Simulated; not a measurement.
# In: the effect of functional

Crystal: In.

```
In
1.0
    -1.62547    1.62547    2.47370
     1.62547   -1.62547    2.47370
     1.62547    1.62547   -2.47370
In
1
Direct
  0.00000 0.00000 0.00000
```

Alike in all runs:

| Item | Value |
| --- | --- |
| Program | unnamed code |
| Task | band structure |
| Potentials or basis | all-electron LAPW, scalar-relativistic |
| Cutoff | 179 eV (chosen from the basis error) |
| Basis error allowed | 0.001 eV/atom |
| k mesh | 11 × 11 × 11 |
| Occupations | fermi-dirac, width 0.05 eV |
| Spin | no spin polarisation |

| functional | pressure (GPa) |
| --- | --- |
| PBEsol | ? |
| LDA | -2.5 |
| r2SCAN | 0.2 |
| PBE | 2.0 |

Q: What does the run with functional PBEsol give?

A: Pressure -0.9 GPa.

Cost: 4 timed runs behind this needed 6.9 to 7.2 s of wall time each, on one thread of Intel Xeon 6975P-C (Granite Rapids) or Intel Xeon Platinum 8488C (Sapphire Rapids). The hosts were shared, so the times are rough. The program was a development build.
